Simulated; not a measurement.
The geometry is COD entry 1510750, unchecked; take it as a test cell.

A run of the program printed the following.

```
Lu: projections on atomic orbitals take those of the free atom [Kr 4d10] 4f14 5s2 5p6 5d1 6s2, of charge +0.00 (hamiltonian.pseudopotentials.projection_atoms); the dataset's partial waves leave at most 5.1e-5 of an orbital's norm unspanned inside its sphere
Lu, Os: output.efg is read without spin–orbit coupling, which moves field gradients at and beside such atoms by some per cent and up to a factor of two; PAW files take it under magnetization.noncollinear and magnetization.spin_orbit
Engine: dft
Pseudopotentials: kind: paw
Pseudopotential: Lu, paw, valence charge 25, recommended cutoff 420 eV (normal)
Pseudopotential: B, paw, valence charge 3, recommended cutoff 420 eV (normal)
Pseudopotential: Os, paw, valence charge 16, recommended cutoff 420 eV (normal)
Functional definition: PBE
  parameter kappa = 0.804
  parameter beta = 0.06672455060314922
  exchange = pbe_x(kappa = kappa, mu = beta*pi^2/3)
  correlation = pbe_c(beta = beta)
Crystal: 6 atoms, lattice volume = 78.960 Å³
Basis set: ecut = 420 eV, 1529 PW (Γ), exchange–correlation on 80×80×48 points (8 copies of the dense FFT grid, shifted against one another)
Bands: 48, of which v1, the nominal top of the filled ones, is band 40 counted from 1 (39 counted from 0)
Symmetry: 24 space group operations
Space group: P6/mmm (ITA 191), of the structure as read, at distance tolerance 4.3e-5 Å
k-points: 35 of 324
Non-local potential: Lu, projectors of the file, l = 0: 3, l = 1: 2, l = 2: 2, l = 3: 3
Non-local potential: B, projectors of the file, l = 0: 2, l = 1: 2, l = 2: 1
Non-local potential: Os, projectors of the file, l = 0: 3, l = 1: 2, l = 2: 2, l = 3: 1
PAW form: soft (Blöchl's): semilocal exchange-correlation on the pseudo side does not see the compensation charge
PAW one-centre angular grid: Lu, 590 points (default); XC on 64 Gauss nodes
PAW one-centre angular grid: B, 110 points (default); XC on 64 Gauss nodes
PAW one-centre angular grid: Os, 590 points (default); XC on 64 Gauss nodes
Initial density: superposition of atomic densities (neutral atoms: chi_scale 0, normalization atom), corrected by the library's trained network
Initial wavefunctions: pseudopotential atomic-orbital guess
Functional: x = pbe(κ = 0.804, μ = 0.2195149727645171), c = pbe(β = 0.06672455060314922)
SCF iter   1: F=—  HF=-49199.762860 eV  |F-HF|=—  |Δ(HF+E_count)|=         —  Δρ=3.11e-3  dr2=8.17e-3  ethr=1.77e-3  ⟨swp⟩=6.1  Hψ=6976  notcnv=0  defer=5
preconditioner: auto → Kerker (q_TF=auto, 2.729 Å⁻¹)  [metal: Δε(μ)=0.034 eV  Ē_g=9.724 eV  σ=0.080 eV  W_gap=0.10  n_scr=32 (ndim 8)  ℏωp=30.4 eV  f_vac=0.000  D(μ)=3.40/eV (n_scr^D=32)]
SCF iter   2: F=—  HF=-49199.757392 eV  |F-HF|=—  |Δ(HF+E_count)|=   5.47e-3  Δρ=1.82e-3  dr2=3.67e-3  ethr=1.03e-5  ⟨swp⟩=3.1  Hψ=4024  notcnv=0  defer=17
SCF iter   3: F=—  HF=-49199.757195 eV  |F-HF|=—  |Δ(HF+E_count)|=   1.97e-4  Δρ=5.33e-4  dr2=2.85e-4  ethr=4.65e-6  ⟨swp⟩=2.2  Hψ=2187  notcnv=0  defer=18
SCF iter   4: F=—  HF=-49199.757190 eV  |F-HF|=—  |Δ(HF+E_count)|=   5.18e-6  Δρ=3.96e-4  dr2=4.42e-5  ethr=3.60e-7  ⟨swp⟩=2.0  Hψ=2922  notcnv=0  defer=17
SCF iter   5: F=—  HF=-49199.757225 eV  |F-HF|=—  |Δ(HF+E_count)|=   3.46e-5  Δρ=2.05e-4  dr2=2.79e-5  ethr=5.60e-8  ⟨swp⟩=3.0  Hψ=3466  notcnv=0  defer=19
SCF iter   6: F=—  HF=-49199.757187 eV  |F-HF|=—  |Δ(HF+E_count)|=   3.77e-5  Δρ=2.72e-5  dr2=8.31e-7  ethr=3.53e-8  ⟨swp⟩=3.0  Hψ=3266  notcnv=0  defer=18
SCF iter   7: F=-49199.757187 eV  HF=-49199.757187 eV  |F-HF|=1.26e-8  |Δ(HF+E_count)|=   7.18e-8  Δρ=1.03e-5  dr2=2.26e-8  ethr=1.27e-10  ⟨swp⟩=15.0  Hψ=17799  notcnv=0
SCF 1 converged in 7 iterations: F = -49199.757187 eV  dr2 = 2.26e-8
  greatest PAW one-centre occupation: 1.000 electrons in one spin orbital (limit 2), on the Os atom at site 3 (counted from 0), in its partial waves of l = 0
NSCF: frozen V_eff on 113 k-points
SCF converged after 7 iterations
Free energy (F): -49199.757187 eV
Harris-Foulkes:  -49199.757187 eV  (|F-HF|=1.26e-8)
Internal energy: -49199.683087 eV  (E = F + TS)
E sigma→0 (E₀):  -49199.720137 eV
Entropy (-TS):   -0.074100 eV (-12.350 meV/atom)
Fermi energy:    20.452742 eV
--- Per-component energies (eV) ---
  E_band       = -177.500825
  E_kinetic    = 2208.692503
  E_local      = -9128.258510  (includes V_loc(G=0)·N_el)
  E_nonlocal   = 593.114287
  E_hartree    = 3810.979804
  E_xc         = -1085.650225
  E_vxc        = -1190.832740  (∫ρ·V_xc dr)
  E_paw        = -34567.304402  (= ΣΔE_a)
  E_vpaw       = -282.170790  (= ΣTr[D̂ρ^β])
  E_aug_tail   = -0.000227  (compensation charges beyond the density's cutoff)
  E_ewald      = -11031.256318
  E_smearing   = -0.074100  (= −TS)
  E_closure    = 0.000000  (closes the sum)
  Σ components = -49199.757187   (vs F -49199.757187, Δ=0.00e0)
--- Forces (eV/Å), atoms counted from 1 ---
  atom   1  Lu     0.00000000    -0.00000000     0.00000000
  atom   2  B      0.00000000     0.00000000    -0.00000000
  atom   3  B     -0.00000000     0.00000000     0.00000000
  atom   4  Os     0.00000000    -0.00000000    -0.00000000
  atom   5  Os    -0.00000000    -0.00000000    -0.00000000
  atom   6  Os     0.00000000     0.00000000     0.00000000
  max |Σ_I F_I| component: 5.36e-29 eV/Å
--- Stress (GPa, compression-positive) ---
        5.836825       0.000000      -0.000000
       -0.000000       5.836825      -0.000000
       -0.000000      -0.000000      -2.131380
  P = ⅓ Tr σ = 3.1808 GPa (31.808 kbar)
--- PAW observables at the nuclei: V_zz in 10²¹ V/m², potentials from the cell's mean, atoms counted from 1 ---
  atom   1  Lu V_zz =    +9.931568   η = 0.0000   by run symmetry: allowed
            electrostatic potential = -13879.347862 V   contact ρ = 6964863.175581 e/Å³
  atom   2  B  V_zz =    -0.182853   η = 0.0000   by run symmetry: allowed
            electrostatic potential = -340.007139 V   contact ρ = 487.035227 e/Å³
  atom   3  B  V_zz =    -0.182853   η = 0.0000   by run symmetry: allowed
            electrostatic potential = -340.007139 V   contact ρ = 487.035227 e/Å³
  atom   4  Os V_zz =   -17.497875   η = 0.0711   by run symmetry: allowed
            electrostatic potential = -15462.513840 V   contact ρ = 10311506.162969 e/Å³
  atom   5  Os V_zz =   -17.497875   η = 0.0711   by run symmetry: allowed
            electrostatic potential = -15462.513840 V   contact ρ = 10311506.162942 e/Å³
  atom   6  Os V_zz =   -17.497875   η = 0.0711   by run symmetry: allowed
            electrostatic potential = -15462.513840 V   contact ρ = 10311506.162942 e/Å³
--- Band table (eV; the first three rows and the last of 35) ---
  k-point 0: bands = ["-65.4583", "-65.4112", "-65.4112", "-35.0974", "-25.5969", "-25.0493", "-25.0493", "-24.9276", "-24.8379", "-24.8379", "-24.6290", "-24.6290", "-24.4730", "-5.7852", "-5.7852", "-5.5346", "8.4624", "13.2951", "13.2951", "14.0929", "14.3062", "14.4645", "15.2199", "16.0650", "16.0650", "16.1527", "16.1728", "16.1728", "16.1847", "16.2242", "16.3574", "16.3574", "18.4887", "18.4887", "19.0982", "19.0982", "19.7037", "19.7037", "20.8046", "20.8046", "21.1580", "21.4721", "21.9350", "23.4012", "24.5461", "24.5461", "25.7740", "25.7740"]
  k-point 1: bands = ["-65.4575", "-65.4105", "-65.4105", "-35.0919", "-25.5944", "-25.0469", "-25.0469", "-24.9489", "-24.8579", "-24.8579", "-24.6273", "-24.6273", "-24.4715", "-5.7755", "-5.7755", "-5.6346", "8.6923", "13.0366", "13.5797", "13.5797", "14.3612", "15.3369", "15.5623", "16.0711", "16.0711", "16.1331", "16.1517", "16.1517", "16.1821", "16.2375", "16.5100", "16.5100", "17.3767", "17.3767", "19.7833", "19.7833", "19.9513", "19.9513", "20.6925", "20.6925", "20.9604", "21.2900", "22.3894", "23.4102", "24.4189", "24.4189", "25.3941", "25.3941"]
  k-point 2: bands = ["-65.4557", "-65.4087", "-65.4087", "-35.0779", "-25.5880", "-25.0409", "-25.0409", "-25.0025", "-24.9080", "-24.9080", "-24.6229", "-24.6229", "-24.4677", "-5.8805", "-5.7507", "-5.7507", "9.3346", "12.0057", "14.3268", "14.3458", "14.3458", "15.6971", "16.0303", "16.0303", "16.0986", "16.1416", "16.1416", "16.1748", "16.1862", "16.2659", "16.2659", "16.7780", "16.9159", "16.9159", "19.7788", "19.7788", "19.9971", "19.9971", "20.5075", "20.8114", "20.8114", "21.0209", "23.4333", "23.6083", "23.9827", "23.9827", "25.7374", "25.7374"]
  k-point 34: bands = ["-65.4288", "-65.4288", "-65.4053", "-35.0513", "-25.2688", "-25.2688", "-25.0523", "-25.0523", "-25.0011", "-24.9268", "-24.7226", "-24.5800", "-24.5800", "-6.3053", "-5.6980", "-5.6980", "11.8224", "11.8224", "13.6990", "13.6990", "14.8396", "16.0383", "16.0515", "16.0788", "16.0788", "16.1150", "16.1150", "16.1780", "16.4158", "16.4158", "16.5037", "16.8253", "16.8253", "17.1790", "19.1234", "19.4294", "19.4294", "19.6894", "19.6894", "20.6924", "21.4628", "21.8110", "21.8110", "23.3165", "25.2068", "25.2068", "26.0294", "26.0294"]
--- Löwdin populations: 6 sites ---
  site symbol       q [e]
     0     Lu     24.8227
     1      B      3.7837
     2      B      3.7837
     3     Os     15.4270
     4     Os     15.4270
     5     Os     15.4270
  spilling = 0.004162 (of n_electrons = 79.000000)
--- Bader charges: 6 sites ---
  site symbol  charge [e]  shift [e]
     0     Lu      1.6284     0.0000
     1      B     -0.2411     0.0036
     2      B     -0.2411     0.0036
     3     Os     -0.3820     0.0024
     4     Os     -0.3820     0.0024
     5     Os     -0.3820     0.0024
  estimated error of the sums over rays = 6.1e-4 e
```

The cell and starting positions:

```
CELL_PARAMETERS angstrom
5.45500 0.00000 0.00000
-2.72750 4.72417 0.00000
0.00000 0.00000 3.06400
ATOMIC_POSITIONS crystal
Lu 0.00000 0.00000 0.00000
B 0.33333 0.66667 0.00000
B 0.66667 0.33333 0.00000
Os 0.50000 0.00000 0.50000
Os 0.50000 0.50000 0.50000
Os 0.00000 0.50000 0.50000
```

Parts of the input that the log doesn't repeat:

```yaml
  band_path:
    path:
      - [0.0, 0.0, 0.0]
      - [0.5, 0.0, 0.0]
      - [0.3333333333, 0.3333333333, 0.0]
      - [0.0, 0.0, 0.0]
      - [0.0, 0.0, 0.5]
      - [0.5, 0.0, 0.5]
      - [0.3333333333, 0.3333333333, 0.5]
      - [0.0, 0.0, 0.5]
      - [0.5, 0.0, 0.5]
    npoints: 14
output:
  forces: true
  stress: true
  eigenvalues: true
  efg: { contact_densities: true }
  populations: true
  bader: true
  dos: { projected: true, de: 0.2, e_range: [-14, 8] }
  write_density: true
  write_potential: true
  elf: true
  volumetric_format: npy
```

Question: Write the input that produced this log.

Answer: 
```yaml
crystal:
  lattice:
    - [5.4550006159, 0.0, 0.0]
    - [-2.7275003079, 4.724169111, 0.0]
    - [0.0, 0.0, 3.064]
  atoms:
    - { symbol: Lu, position: [0.0, 0.0, 0.0] }
    - { symbol: B, position: [0.3333333333, 0.6666666667, 0.0] }
    - { symbol: B, position: [0.6666666667, 0.3333333333, 0.0] }
    - { symbol: Os, position: [0.5, 0.0, 0.5] }
    - { symbol: Os, position: [0.5, 0.5, 0.5] }
    - { symbol: Os, position: [0.0, 0.5, 0.5] }
kpoints:
  mp_grid: { grid: [6, 6, 9] }
  band_path:
    path:
      - [0.0, 0.0, 0.0]
      - [0.5, 0.0, 0.0]
      - [0.3333333333, 0.3333333333, 0.0]
      - [0.0, 0.0, 0.0]
      - [0.0, 0.0, 0.5]
      - [0.5, 0.0, 0.5]
      - [0.3333333333, 0.3333333333, 0.5]
      - [0.0, 0.0, 0.5]
      - [0.5, 0.0, 0.5]
    npoints: 14
scf:
  occupations: { method: fermi_dirac, width: 0.08 }
hamiltonian:
  xc: pbe
  pseudopotentials: { kind: paw }
output:
  forces: true
  stress: true
  eigenvalues: true
  efg: { contact_densities: true }
  populations: true
  bader: true
  dos: { projected: true, de: 0.2, e_range: [-14, 8] }
  write_density: true
  write_potential: true
  elf: true
  volumetric_format: npy
```
This is the input that was run; digits and keys that the log doesn't show could differ in an equivalent one.

The run behind this (6 atoms in its input) needed 37 s (wall time) on 2 threads of Arm Neoverse V1. Launch command: `dft run input.yaml --threads 2 --pin off --max-ram 6144MiB --backend cpu --events-out ev --progress --plain --runs-dir out`. The host was shared, so the time is rough. The program was a development build.
